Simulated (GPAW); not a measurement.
HgS:

```
Hg S
1.0
     0.00000    2.79076    2.79076
     2.79076    0.00000    2.79076
     2.79076    2.79076    0.00000
Hg S
1 1
Direct
  0.00000 0.00000 0.00000
  0.50000 0.50000 0.50000
```

Measurements of this composition are mostly on another form, of space group No. 152.

```yaml
Program: GPAW 26.7.0
Task: relaxation of cell and atoms
Functional: PBE
Dispersion: D3(BJ)
Potentials_or_basis: GPAW PAW data sets (gpaw-data 1.2.1)
Cutoff: 600 eV
Basis: pw
k_mesh: 8 × 8 × 8
Occupations: fermi-dirac, width 0.05 eV
Spin: no spin polarisation
```

At the start: pressure -3.1 GPa; volume 21.74 Å³/atom.

Problem. Where does the relaxation end?

Solution. Over 4 steps the energy falls by 9.4 meV/atom and the volume is 20.78 Å³/atom (-4.4 %); space group Fm-3m (No. 225, to 0.05 Å).

The path:
| step | energy change (eV) | largest force (eV/Å) | pressure (GPa) | volume (Å³) |
| --- | --- | --- | --- | --- |
| 1 | 0.0000 | 0.0000 | -3.07 | 43.47 |
| 2 | -0.0066 | 0.0000 | -2.52 | 43.08 |
| 3 | -0.0186 | 0.0000 | 0.21 | 41.45 |
| 4 | -0.0187 | 0.0000 | -0.01 | 41.57 |

Final structure:
```cif
data_structure
_symmetry_space_group_name_H-M 'P 1'
_symmetry_Int_Tables_number 1
_cell_length_a 3.8882
_cell_length_b 3.8882
_cell_length_c 3.8882
_cell_angle_alpha 60.000
_cell_angle_beta 60.000
_cell_angle_gamma 60.000
_cell_volume 41.57
loop_
_atom_site_label
_atom_site_type_symbol
_atom_site_fract_x
_atom_site_fract_y
_atom_site_fract_z
_atom_site_occupancy
Hg1 Hg 0.00000 0.00000 0.00000 1
S1 S 0.50000 0.50000 0.50000 1
```

Caveat: the real-space grid changes only in steps as the cell moves; pairwise dispersion overbinds metals, which lowers pressure and volume.

Timing: the PBE+D3(BJ) cell relaxation behind this (2 atoms in its input) took 48 s on one thread of Arm Neoverse V2. The host was shared, so the time is rough.
